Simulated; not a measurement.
SiO2:

```
Si O
1.0
     4.91656    0.00000    0.00000
    -2.45828    4.25786    0.00000
     0.00000    0.00000    5.43163
Si O
3 6
Direct
  0.46880 0.00000 0.66667
  0.53120 0.53120 0.00000
  0.00000 0.46880 0.33333
  0.73144 0.14454 0.45218
  0.85546 0.58690 0.11885
  0.41310 0.26856 0.78551
  0.26856 0.41310 0.21449
  0.58690 0.85546 0.88115
  0.14454 0.73144 0.54782
```

The cell comes from a database or a generator and needn't be the stable form of this composition.

- Program: an electronic-structure code
- Task: relaxation of cell and atoms
- Functional: BLYP
- Potentials or basis: built-in PAW
- Cutoff: 420 eV (not typed: the program's choice for these potentials)
- k mesh: 6 × 6 × 5
- Occupations: fermi-dirac, width 0.05 eV
- Spin: no spin polarisation

At the start: volume 12.63 Å³/atom.

Question: Where does the relaxation end?

Answer: It ends after 13 steps and the volume is 13.88 Å³/atom (+9.9 %); space group P3_221 (No. 154, to 0.05 Å).

Step by step:
| step | energy change (eV) | largest force (eV/Å) | volume (Å³) |
| --- | --- | --- | --- |
| 1 | 0.0000 | 0.2685 | 113.71 |
| 2 | -0.0601 | 0.1014 | 116.18 |
| 3 | -0.0764 | 0.0873 | 119.12 |
| 4 | -0.0809 | 0.0785 | 121.78 |
| 5 | -0.0815 | 0.0149 | 122.30 |
| 6 | -0.0816 | 0.0012 | 122.28 |
| 7 | -0.1397 | 0.0012 | 122.28 |
| 8 | -0.1372 | 0.0092 | 123.91 |
| 9 | -0.1344 | 0.0120 | 124.65 |
| 10 | -0.1343 | 0.0029 | 124.72 |
| 11 | -0.1453 | 0.0029 | 124.72 |
| 12 | -0.1444 | 0.0006 | 124.95 |
| 13 | -0.1454 | 0.0006 | 124.95 |

Final structure:
```
CELL_PARAMETERS angstrom
5.08775 0.00000 0.00000
-2.54387 4.40612 0.00000
0.00000 0.00000 5.57364
ATOMIC_POSITIONS crystal
Si 0.48523 0.00000 0.66667
Si 0.51477 0.51477 0.00000
Si 0.00000 0.48523 0.33333
O 0.76087 0.17814 0.47541
O 0.82186 0.58273 0.14207
O 0.41727 0.23913 0.80874
O 0.23913 0.41727 0.19126
O 0.58273 0.82186 0.85793
O 0.17814 0.76087 0.52459
```

Caveat: the plane-wave basis is chosen anew once the cell has moved, so the energies of steps on either side of that aren't comparable; the pressure holds a Pulay correction of +0.7 GPa for the finite cutoff; the PAW data sets come from PBE, with cores solved anew for the run's functional, which leaves a small shift of forces and pressure.

Cost: the BLYP cell relaxation behind this (9 atoms in its input) needed 31 s of wall time on 4 threads of Arm Neoverse V2, with a peak memory of 0.44 GiB. Launch command: `dft run input.yaml --threads 4 --pin off --max-ram 11264MiB --backend cpu --events-out ev --progress --plain --runs-dir out`. The host was shared, so the time is rough. The program was a development build.
